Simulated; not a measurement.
# CdS (P3m1): a series of runs

Aim: see how the results for CdS move with the level of theory and the settings. Levels: revPBE+D4, BLYP+D3(BJ). Tasks: relaxation of cell and atoms.

Program: an electronic-structure code. These are calculated values, not measurements. Logs are shortened: lines on timing, memory, paths and dates and some standing lists are left out, and cuts for length are marked.

### 1 The structure

The structure is trigonal, space group P3m1 (No. 156). The conventional cell has a = 4.261 Å, b = 4.261 Å, c = 5.804 Å, α = 90.00°, β = 90.00°, γ = 120.00°. Cd (site symmetry 3m) is surrounded by 3 S at 2.46 Å. S (site symmetry 3m) is surrounded by 3 Cd at 2.46 Å.

Measurements of this composition are mostly on another form, of space group No. 186.

### 2 Relaxation of cell and atoms, revPBE+D4

Contents of input.yaml:

```yaml
crystal:
  lattice:
    - [4.2611695877, 0.0, 0.0]
    - [-2.1305847939, 3.6902811128, 0.0]
    - [0.0, 0.0, 5.80417294]
  atoms:
    - { symbol: Cd, position: [0.0, 0.0, 0.44269192] }
    - { symbol: S, position: [0.6666666667, 0.3333333333, 0.43430808] }
hamiltonian:
  xc: revpbe
  pseudopotentials: { kind: paw }
  dispersion: d4
kpoints:
  mp_grid: { grid: [7, 7, 5] }
scf:
  occupations: { method: fermi_dirac, width: 0.05 }
output:
  forces: true
  stress: true
  eigenvalues: true
relax:
  f_tol: 0.01
  max_steps: 40
  cell: { stress_tol: 0.05 }
```

Potentials or basis: built-in PAW.

Launch:

```
$ dft run input.yaml --threads 2 --pin off --max-ram 5632MiB --backend cpu --events-out ev --progress --plain --runs-dir out
```

The program printed:

```text
Warning: RAYON_NUM_THREADS=2 ignored (pool sized by the plan → 2); use --threads N
Engine: dft, x86_64-unknown-linux-gnu
Pseudopotentials: kind: paw
Pseudopotential: Cd, paw, valence charge 20, recommended cutoff 420 eV (normal), Cd.paw
Pseudopotential: S, paw, valence charge 6, recommended cutoff 420 eV (normal), S.paw
Functional definition: revPBE
  parameter kappa = 1.245
  parameter beta = 0.06672455060314922
  exchange = pbe_x(kappa = kappa, mu = beta*pi^2/3)
  correlation = pbe_c(beta = beta)
Crystal: 2 atoms, lattice volume = 91.270 Å³
Basis set: ecut = 420 eV, 1765 PW (Γ), exchange–correlation on 60×60×80 points (8 copies of the dense FFT grid, shifted against one another)
Bands: 17, of which v1, the nominal top of the filled ones, is band 13 counted from 1 (12 counted from 0)
Symmetry: 6 space group operations
Space group: P3m1 (ITA 156), of the structure as read, at distance tolerance 4.5e-5 Å
k-points: 32 of 245 (time reversal used)
Non-local potential: Cd, projectors of the file, l = 0: 3, l = 1: 2, l = 2: 2, l = 3: 1
Non-local potential: S, projectors of the file, l = 0: 2, l = 1: 2, l = 2: 2
PAW form: soft (Blöchl's): semilocal exchange-correlation on the pseudo side does not see the compensation charge
PAW frozen core: Cd, regenerated for the run's functional, and the local potential with it (the file was generated under x = pbe(κ = 0.804, μ = 0.2195149727645171), c = pbe(β = 0.06672455060314922))
PAW frozen core: S, regenerated for the run's functional, and the local potential with it (the file was generated under x = pbe(κ = 0.804, μ = 0.2195149727645171), c = pbe(β = 0.06672455060314922))
PAW one-centre angular grid: Cd, 590 points (default); XC on 64 Gauss nodes
PAW one-centre angular grid: S, 110 points (default); XC on 64 Gauss nodes
Initial density: superposition of atomic densities (neutral atoms: chi_scale 0, normalization atom), corrected by the library's trained network
Initial wavefunctions: pseudopotential atomic-orbital guess
Functional: x = revpbe(κ = 1.245, μ = 0.2195149727645171), c = pbe(β = 0.06672455060314922)
SCF iter   1: F=—  HF=-9166.425490 eV  |F-HF|=—  |Δ(HF+E_count)|=         —  Δρ=2.30e-3  dr2=3.84e-3  ethr=1.77e-3  ⟨swp⟩=5.8  Hψ=2774  notcnv=0
preconditioner: auto → Resta (q_TF=auto, 2.213 Å⁻¹)  ε∞=3.0  [insulator: Δε(μ)=1.574 eV  Ē_g=11.698 eV  σ=0.050 eV  W_gap=1.00  n_scr=22 (ndim 8)  ℏωp=16.5 eV  f_vac=0.433  D(μ)=0.00/eV (n_scr^D=0)  ε∞_Penn≈3.0]
SCF iter   2: F=—  HF=-9166.425290 eV  |F-HF|=—  |Δ(HF+E_count)|=   2.00e-4  Δρ=8.19e-4  dr2=4.93e-4  ethr=1.48e-5  ⟨swp⟩=2.0  Hψ=1175  notcnv=0
SCF iter   3: F=—  HF=-9166.425331 eV  |F-HF|=—  |Δ(HF+E_count)|=   4.13e-5  Δρ=3.25e-4  dr2=9.81e-5  ethr=1.89e-6  ⟨swp⟩=2.0  Hψ=597  notcnv=0
SCF iter   4: F=—  HF=-9166.425323 eV  |F-HF|=—  |Δ(HF+E_count)|=   8.46e-6  Δρ=5.60e-5  dr2=4.08e-6  ethr=3.77e-7  ⟨swp⟩=2.9  Hψ=854  notcnv=0
SCF iter   5: F=—  HF=-9166.425327 eV  |F-HF|=—  |Δ(HF+E_count)|=   4.68e-6  Δρ=1.78e-5  dr2=3.61e-7  ethr=1.57e-8  ⟨swp⟩=2.6  Hψ=808  notcnv=0
SCF iter   6: F=-9166.425328 eV  HF=-9166.425328 eV  |F-HF|=6.04e-9  |Δ(HF+E_count)|=   5.62e-7  Δρ=4.93e-6  dr2=4.34e-8  ethr=3.85e-10  ⟨swp⟩=6.8  Hψ=2446  notcnv=0
SCF 1 converged in 6 iterations: F = -9166.425328 eV  dr2 = 4.34e-8
relax step   1: F+E_penalty+E_count = -9166.42532783 eV  Δ(F+E_penalty+E_count) = +0.000e0 eV  max|allowed force component| = 7.405e-5 eV/Å  Δτ_max = 0.0000 Å  P = -0.516 GPa  Ω = 91.270 Å³  (6 SCF iters, dr2 threshold 1.00e-7 eV, accepted)
Crystal: 2 atoms, lattice volume = 89.588 Å³
Basis set: ecut = 420 eV, 1753 PW (Γ), exchange–correlation on 60×60×80 points (8 copies of the dense FFT grid, shifted against one another)
Initial density: handed on by an earlier stage of this run
Initial wavefunctions: those handed on with the density
iter 1 solved again at ethr=1.29e-6 eV; its pass at ethr=3.10e-3 eV (dr2=3.34e-4 eV) is discarded
SCF iter   1: F=—  HF=-9166.429519 eV  |F-HF|=—  |Δ(HF+E_count)|=         —  Δρ=4.27e-4  dr2=3.57e-4  ethr=1.29e-6  ⟨swp⟩=3.5  Hψ=3508  notcnv=0
preconditioner: auto → Resta (q_TF=auto, 2.220 Å⁻¹)  ε∞=3.0  [insulator: Δε(μ)=1.609 eV  Ē_g=11.733 eV  σ=0.050 eV  W_gap=1.00  n_scr=22 (ndim 8)  ℏωp=16.6 eV  f_vac=0.430  D(μ)=0.00/eV (n_scr^D=0)  ε∞_Penn≈3.0]
[... 197 lines left out ...]
SCF 18 converged in 6 iterations: F = -9166.838554 eV  dr2 = 4.18e-8
relax step  18: F+E_penalty+E_count = -9166.83855354 eV  Δ(F+E_penalty+E_count) = -3.551e-2 eV  max|allowed force component| = 1.676e-2 eV/Å  Δτ_max = 0.0894 Å  P = +0.024 GPa  Ω = 40.884 Å³  energy of the carried Pulay correction = +9.913e-3 eV  (6 SCF iters, dr2 threshold 2.00e-7 eV, accepted)
Crystal: 2 atoms, lattice volume = 40.837 Å³
iter 1 solved again at ethr=4.39e-7 eV; its pass at ethr=3.10e-3 eV (dr2=1.14e-4 eV) is discarded
SCF iter   1: F=—  HF=-9166.839009 eV  |F-HF|=—  |Δ(HF+E_count)|=         —  Δρ=4.58e-4  dr2=1.10e-4  ethr=4.39e-7  ⟨swp⟩=2.0  Hψ=3245  notcnv=0
preconditioner: auto → none  [insulator: Δε(μ)=0.511 eV  Ē_g=12.602 eV  σ=0.050 eV  W_gap=0.81  n_scr=8 (ndim 8)  ℏωp=24.7 eV  f_vac=0.015  D(μ)=0.15/eV (n_scr^D=0)  ε∞_Penn≈4.8]
SCF iter   2: F=—  HF=-9166.838983 eV  |F-HF|=—  |Δ(HF+E_count)|=   2.60e-5  Δρ=1.88e-4  dr2=7.89e-6  ethr=4.24e-7  ⟨swp⟩=2.0  Hψ=814  notcnv=0
SCF iter   3: F=—  HF=-9166.838984 eV  |F-HF|=—  |Δ(HF+E_count)|=   6.07e-7  Δρ=7.61e-5  dr2=1.08e-6  ethr=3.03e-8  ⟨swp⟩=2.2  Hψ=699  notcnv=0
SCF iter   4: F=-9166.838984 eV  HF=-9166.838984 eV  |F-HF|=2.03e-8  |Δ(HF+E_count)|=   5.28e-7  Δρ=1.67e-5  dr2=7.36e-8  ethr=7.69e-10  ⟨swp⟩=5.2  Hψ=2374  notcnv=0
SCF 19 converged in 4 iterations: F = -9166.838984 eV  dr2 = 7.36e-8
relax step  19: F+E_penalty+E_count = -9166.83898443 eV  Δ(F+E_penalty+E_count) = -4.309e-4 eV  max|allowed force component| = 2.359e-3 eV/Å  Δτ_max = 0.0084 Å  P = +0.022 GPa  Ω = 40.837 Å³  energy of the carried Pulay correction = +9.931e-3 eV  (4 SCF iters, dr2 threshold 2.00e-7 eV, accepted)
Basis set: ecut = 420 eV, 779 PW (Γ), exchange–correlation on 50×50×48 points (8 copies of the dense FFT grid, shifted against one another)
Initial wavefunctions: pseudopotential atomic-orbital guess (no wavefunctions were taken with the density)
iter 1 solved again at ethr=1.14e-7 eV; its pass at ethr=3.10e-3 eV (dr2=2.96e-5 eV) is discarded
SCF iter   1: F=—  HF=-9166.836034 eV  |F-HF|=—  |Δ(HF+E_count)|=         —  Δρ=6.47e-4  dr2=2.23e-5  ethr=1.14e-7  ⟨swp⟩=3.0  Hψ=4004  notcnv=0
preconditioner: auto → none  [insulator: Δε(μ)=0.510 eV  Ē_g=12.603 eV  σ=0.050 eV  W_gap=0.80  n_scr=8 (ndim 8)  ℏωp=24.7 eV  f_vac=0.016  D(μ)=0.15/eV (n_scr^D=0)  ε∞_Penn≈4.8]
SCF iter   2: F=—  HF=-9166.836007 eV  |F-HF|=—  |Δ(HF+E_count)|=   2.64e-5  Δρ=3.02e-4  dr2=7.33e-6  ethr=8.58e-8  ⟨swp⟩=2.0  Hψ=871  notcnv=0
SCF iter   3: F=—  HF=-9166.836003 eV  |F-HF|=—  |Δ(HF+E_count)|=   4.44e-6  Δρ=1.08e-4  dr2=1.61e-6  ethr=2.82e-8  ⟨swp⟩=2.0  Hψ=781  notcnv=0
SCF iter   4: F=—  HF=-9166.836010 eV  |F-HF|=—  |Δ(HF+E_count)|=   7.24e-6  Δρ=1.64e-5  dr2=8.35e-8  ethr=6.19e-9  ⟨swp⟩=2.3  Hψ=932  notcnv=0
SCF iter   5: F=—  HF=-9166.836010 eV  |F-HF|=—  |Δ(HF+E_count)|=   2.56e-9  Δρ=5.34e-6  dr2=3.19e-9  ethr=3.21e-10  ⟨swp⟩=2.0  Hψ=731  notcnv=0
SCF iter   6: F=-9166.836010 eV  HF=-9166.836010 eV  |F-HF|=4.55e-11  |Δ(HF+E_count)|=   4.41e-9  Δρ=3.77e-7  dr2=1.86e-11  ethr=1.00e-12  ⟨swp⟩=4.0  Hψ=2656  notcnv=0
SCF 20 converged in 6 iterations: F = -9166.836010 eV  dr2 = 1.86e-11
relax step  20: F+E_penalty+E_count = -9166.83601025 eV  Δ(F+E_penalty+E_count) = +2.974e-3 eV  max|allowed force component| = 2.445e-3 eV/Å  Δτ_max = 0.0000 Å  P = -0.020 GPa  Ω = 40.837 Å³  stress off target by 3.00e-2 GPa  SCF on the basis re-selected at this cell (its energy is not comparable with the rows above)  (6 SCF iters)
basis re-selected at this cell: Δ(F+E_penalty+E_count) = +2.974e-3 eV, ΔP = -0.042 GPa vs the last step (what re-selecting the basis moved, of the pressure what is left beyond the Pulay correction that the steps carried, after the strain that the cell walked since its last selection, with what the two solves' SCF thresholds leave and, on support functions, any second-order correction that the steps lacked; it is no measure of the basis error at this ecutwfc). The dense FFT grid was sized anew with the basis: this SCF ran on 25×25×24 points, the steps before it on 30×30×40, so part of this shift can come from that change (see relax.cell in the input reference). This SCF's stress stands 3.00e-2 GPa from its target on what of the cell is left free (relax.cell.stress_tol is 5.00e-2 GPa) and its largest allowed force component is 2.45e-3 eV/Å (relax.f_tol is 1.00e-2 eV/Å): within both
SCF converged after 6 iterations
Free energy (F): -9166.836010 eV
Harris-Foulkes:  -9166.836010 eV  (|F-HF|=4.55e-11)
Internal energy: -9166.834594 eV  (E = F + TS)
E sigma→0 (E₀):  -9166.835302 eV
Entropy (-TS):   -0.001416 eV (-0.708 meV/atom)
Fermi energy:    10.464722 eV
--- Per-component energies (eV) ---
  E_band       = -437.557881
  E_kinetic    = 612.104146
  E_local      = -3572.652212  (includes V_loc(G=0)·N_el)
  E_nonlocal   = 62.306243
  E_hartree    = 1658.032613
  E_xc         = -274.137592
  E_vxc        = -308.912518  (∫ρ·V_xc dr)
  E_paw        = -4692.909376  (= ΣΔE_a)
  E_vpaw       = -546.468746  (= ΣTr[D̂ρ^β])
  E_aug_tail   = 0.000016  (compensation charges beyond the density's cutoff)
  E_ewald      = -2958.087545
  E_disp       = -1.382892  (pairwise vdW)
  E_core_change = -0.107995  (= ΣΔE_core)
  E_smearing   = -0.001416  (= −TS)
  E_closure    = -0.000000  (closes the sum)
  Σ components = -9166.836010   (vs F -9166.836010, Δ=0.00e0)
--- Forces (eV/Å), atoms counted from 1 ---
  atom   1  Cd     0.00000000     0.00000000    -0.00244513
  atom   2  S      0.00000000     0.00000000     0.00244530
  max |Σ_I F_I| component: 1.70e-7 eV/Å
--- Stress (GPa, compression-positive) ---
       -0.029978      -0.000000      -0.000000
       -0.000000      -0.029978       0.000000
       -0.000000       0.000000       0.000604
  P = ⅓ Tr σ = -0.0198 GPa (-0.198 kbar)
--- Band table (eV; the first three rows and the last of 32) ---
  k-point 0: bands = ["-91.8817", "-52.9748", "-52.9748", "-52.9230", "-2.9535", "1.8400", "1.9423", "1.9423", "2.3167", "2.3167", "8.9807", "9.6282", "9.6282", "10.3946", "17.0207", "17.0908", "17.0908"]
  k-point 1: bands = ["-91.8816", "-52.9747", "-52.9747", "-52.9249", "-2.6428", "1.9396", "1.9761", "1.9761", "2.2197", "2.2197", "6.6924", "9.7937", "9.7937", "12.2240", "17.5848", "17.5848", "17.8769"]
  k-point 2: bands = ["-91.8815", "-52.9745", "-52.9745", "-52.9278", "-2.0068", "2.0176", "2.0253", "2.0253", "2.0773", "2.0773", "4.7342", "10.0527", "10.0527", "14.0496", "16.3635", "18.7853", "18.7853"]
  k-point 31: bands = ["-91.8815", "-52.9764", "-52.9758", "-52.9275", "-1.5886", "1.7321", "1.9053", "2.2074", "2.4386", "2.8744", "6.5993", "6.9818", "8.6456", "11.2632", "13.2160", "17.7172", "19.6931"]
--- Relaxed structure (19 steps of the walk, 19 accepted, 1 SCFs on fresh bases) ---
  F+E_penalty+E_count = -9166.83601025 eV   max|allowed force component| = 2.445e-3 eV/Å   (the final SCF, on the basis selected at the relaxed cell)
  cell:  # Å, volume = 40.8365 Å³
    - [3.7104744579598985, 2.5136752581232392e-11, 1.4709505523849012e-16]
    - [-1.8552372290017185, 3.2133651406739987, 4.1309518313731705e-17]
    - [2.0035934304988855e-16, 1.8065023709625943e-16, 3.424991489996734]
  atoms:
    - { symbol: Cd, position: [-7.089289931688474e-17, -2.1482524093388996e-17, 0.688742379120901] }
    - { symbol: S, position: [0.6666666666666667, 0.33333333333333337, 0.1882576208790991] }
```

Wall time 27 s (2 threads of Intel Xeon 6975P-C (Granite Rapids), shared host); peak memory 0.43 GiB.

Results:

- Free energy: -9166.8360 eV
- Relaxed volume: 20.42 Å³/atom
- Relaxed cell: a = 3.710 Å, b = 3.710 Å, c = 3.425 Å, α = 90.00°, β = 90.00°, γ = 120.00°
- Space group after relaxing (to 0.05 Å): P-6m2 (No. 187)
- Energy gained by relaxing: 205.3 meV/atom
- Ionic steps: 20
- Pressure after relaxing: 0.0 GPa
- Band gap on the k mesh: none (metal or under the smearing width)

Forces in eV/Å, atoms in the order of the input:
```
Cd   0.000  0.000 -0.002
S    0.000  0.000  0.002
```

The path:
```tsv
step	energy change (eV)	largest force (eV/Å)	volume (Å³)
1	0.0000	0.0001	91.27
2	-0.0041	0.0034	89.59
3	-0.0132	0.0113	84.74
4	-0.0282	0.0163	80.27
5	-0.0483	0.0188	76.34
6	-0.0691	0.0288	71.68
7	-0.0909	0.0414	67.16
8	-0.1089	0.0608	62.91
9	-0.1120	0.1105	58.49
10	-0.1359	0.1195	59.32
11	-0.1590	0.0312	58.87
12	-0.1908	0.0683	54.57
13	-0.2174	0.0534	50.71
14	-0.2607	0.1961	46.54
15	-0.3313	0.1949	44.29
16	-0.3732	0.1981	40.11
17	-0.3777	0.1691	40.96
18	-0.4132	0.0168	40.88
19	-0.4137	0.0024	40.84
20	-0.4107	0.0024	40.84
```

Final structure:
```yaml
crystal:
  lattice:
    - [3.71047, 0.00000, 0.00000]
    - [-1.85524, 3.21337, 0.00000]
    - [0.00000, 0.00000, 3.42499]
  atoms:
    - { symbol: Cd, position: [0.00000, 0.00000, 0.68874] }
    - { symbol: S, position: [0.66667, 0.33333, 0.18826] }
```

Levels at points of the mesh, in eV from the Fermi level:
| k point | band 10 | band 11 | band 12 | band 13 | band 14 | band 15 | band 16 | band 17 |
| --- | --- | --- | --- | --- | --- | --- | --- | --- |
| (0.00, 0.00, 0.00) | -8.15 | -1.48 | -0.84 | -0.84 | -0.07 | 6.56 | 6.63 | 6.63 |

Caveat: the volume moved by over 15 %; the plane-wave basis is chosen anew once the cell has moved, so the energies of steps on either side of that aren't comparable; pairwise dispersion overbinds metals, which lowers pressure and volume; the PAW data sets come from PBE, with cores solved anew for the run's functional, which leaves a small shift of forces and pressure.

### 3 Relaxation of cell and atoms, BLYP+D3(BJ)

Changes to input.yaml since step 2:

```diff
@@ -9,5 +9,5 @@
 hamiltonian:
-  xc: revpbe
+  xc: blyp
   pseudopotentials: { kind: paw }
-  dispersion: d4
+  dispersion: d3bj
 kpoints:
```

Potentials or basis: built-in PAW.

Launch:

```
$ dft run input.yaml --threads 2 --pin off --max-ram 5632MiB --backend cpu --events-out ev --progress --plain --runs-dir out
```

Wall time 27 s (2 threads of Intel Xeon 6975P-C (Granite Rapids), shared host); peak memory 0.45 GiB.

It converged, with:

```
Free energy                            : -9178.8511 eV
Relaxed volume                         : 20.86 Å³/atom
Relaxed cell                           : a = 3.738 Å, b = 3.738 Å, c = 3.447 Å, α = 90.00°, β = 90.00°, γ = 120.00°
Space group after relaxing (to 0.05 Å) : P-6m2 (No. 187)
Energy gained by relaxing              : 223.3 meV/atom
Ionic steps                            : 19
Pressure after relaxing                : 0.0 GPa
Band gap on the k mesh                 : none (metal or under the smearing width)
```

Step by step:
| step | energy change (eV) | largest force (eV/Å) | volume (Å³) |
| --- | --- | --- | --- |
| 1 | 0.0000 | 0.0086 | 91.27 |
| 2 | -0.0055 | 0.0092 | 89.93 |
| 3 | -0.0120 | 0.0106 | 88.35 |
| 4 | -0.0338 | 0.0159 | 83.85 |
| 5 | -0.0615 | 0.0240 | 79.30 |
| 6 | -0.0957 | 0.0367 | 74.72 |
| 7 | -0.1362 | 0.0557 | 70.07 |
| 8 | -0.1783 | 0.0825 | 65.42 |
| 9 | -0.2140 | 0.1298 | 60.64 |
| 10 | -0.2540 | 0.1610 | 56.72 |
| 11 | -0.2883 | 0.0106 | 55.88 |
| 12 | -0.3112 | 0.0404 | 51.03 |
| 13 | -0.3376 | 0.0994 | 47.75 |
| 14 | -0.3881 | 0.2493 | 43.70 |
| 15 | -0.4398 | 0.0912 | 42.59 |
| 16 | -0.4467 | 0.0103 | 42.16 |
| 17 | -0.4497 | 0.0015 | 41.67 |
| 18 | -0.4497 | 0.0002 | 41.72 |
| 19 | -0.4467 | 0.0002 | 41.72 |

Final structure:
```
Cd S
1.0
     3.73846    0.00000    0.00000
    -1.86923    3.23760    0.00000
     0.00000    0.00000    3.44686
Cd S
1 1
Direct
  0.00000 0.00000 0.68848
  0.66667 0.33333 0.18852
```

Levels at points of the mesh, in eV from the Fermi level:
| k point | band 10 | band 11 | band 12 | band 13 | band 14 | band 15 | band 16 | band 17 |
| --- | --- | --- | --- | --- | --- | --- | --- | --- |
| (0.00, 0.00, 0.00) | -8.18 | -1.40 | -0.79 | -0.79 | -0.26 | 6.66 | 6.66 | 6.88 |

Caveat: the volume moved by over 15 %; the plane-wave basis is chosen anew once the cell has moved, so the energies of steps on either side of that aren't comparable; pairwise dispersion overbinds metals, which lowers pressure and volume; the PAW data sets come from PBE, with cores solved anew for the run's functional, which leaves a small shift of forces and pressure.
